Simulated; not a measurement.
Crystal: AlPt3.

```
CELL_PARAMETERS angstrom
3.88993 0.00000 0.00000
0.00000 3.88993 0.00000
0.00000 0.00000 3.88993
ATOMIC_POSITIONS crystal
Pt 0.50000 0.00000 0.50000
Pt 0.50000 0.50000 0.00000
Pt 0.00000 0.50000 0.50000
Al 0.00000 0.00000 0.00000
```

The cell comes from a database or a generator and needn't be the stable form of this composition.

| Item | Value |
| --- | --- |
| Program | unnamed code |
| Task | single point |
| Functional | PBE |
| Potentials or basis | built-in PAW |
| Cutoff | 420 eV (not typed: the program's choice for these potentials) |
| k mesh | 7 × 7 × 7 |
| Occupations | fermi-dirac, width 0.05 eV |
| Spin | no spin polarisation |

On this cell: pressure 5.4 GPa; largest force zero by symmetry; band gap on the k mesh none (metal or under the smearing width).

The same run follows on a disturbed copy (atoms moved at random, drawn with an rms of 0.05 Å):

```
Pt Al
1.0
     3.88993    0.00000    0.00000
     0.00000    3.88993    0.00000
     0.00000    0.00000    3.88993
Pt Al
3 1
Direct
  0.49540 0.98799 0.50235
  0.49932 0.50867 0.00152
  0.00653 0.49793 0.50912
  0.00803 0.99534 0.99411
```

What changes?

The energy (extrapolated to zero smearing) moves by +15.8 meV/atom; pressure 6.1 GPa; largest force 1.207 eV/Å; band gap on the k mesh none (metal or under the smearing width).

Forces on the atoms (eV/Å):
```
Pt   0.490  1.092 -0.156
Pt   0.370 -0.791  0.334
Pt  -0.674 -0.468 -0.357
Al  -0.186  0.167  0.180
```

Stress tensor (GPa, compression positive):
```
5.96 0.12 0.02
0.12 6.16 0.03
0.02 0.03 6.30
```

Of two timed runs behind this (PBE single point; inputs of 4 atoms), the shorter needed 1.3 s of wall time and the longer 12 s, on 2 threads of Arm Neoverse V2. Launch command: `dft run input.yaml --threads 2 --pin off --max-ram 5120MiB --backend cpu --events-out ev --progress --plain --runs-dir out`. The hosts were shared with other jobs. The program was a development build.
